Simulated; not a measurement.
Crystal: HgS.

```
Hg S
1.0
     0.00000    2.79076    2.79076
     2.79076    0.00000    2.79076
     2.79076    2.79076    0.00000
Hg S
1 1
Direct
  0.00000 0.00000 0.00000
  0.50000 0.50000 0.50000
```

Measurements of this composition are mostly on another form, of space group No. 152.

- Program: an electronic-structure code
- Task: relaxation of cell and atoms
- Functional: PBEsol
- Dispersion: D4
- Potentials or basis: all-electron LAPW, scalar-relativistic
- Basis error allowed: 0.001 eV/atom
- k mesh: 8 × 8 × 8
- Occupations: fermi-dirac, width 0.05 eV
- Spin: no spin polarisation

At the start: volume 21.74 Å³/atom.

**Question.** Where does the relaxation end?

**Answer.** Over 6 steps the energy falls by 42.5 meV/atom and the volume is 19.82 Å³/atom (-8.8 %); space group Fm-3m (No. 225, to 0.05 Å).

The path:
| step | energy change (eV) | largest force (eV/Å) | volume (Å³) |
| --- | --- | --- | --- |
| 1 | 0.0000 | 0.0000 | 43.47 |
| 2 | -0.0466 | 0.0000 | 37.42 |
| 3 | -0.0836 | 0.0000 | 40.08 |
| 4 | -0.0849 | 0.0000 | 39.68 |
| 5 | -0.0850 | 0.0000 | 39.64 |
| 6 | -0.0850 | 0.0000 | 39.64 |

Final structure:
```xyz
2
Lattice="0.0000 2.7061 2.7061 2.7061 0.0000 2.7061 2.7061 2.7061 0.0000" Properties=species:S:1:pos:R:3 pbc="T T T"
Hg    0.0000    0.0000    0.0000
S     2.7061    2.7061    2.7061
```

Cost: the PBEsol+D4 cell relaxation behind this (2 atoms in its input) took 20 s on one thread of Arm Neoverse V2, with a peak memory of 0.3 GiB. The command was `dft run input.yaml --threads 1 --pin off --max-ram 3072MiB --backend cpu --events-out ev --progress --plain --runs-dir out`. The host was shared, so the time is rough. The program was a development build.
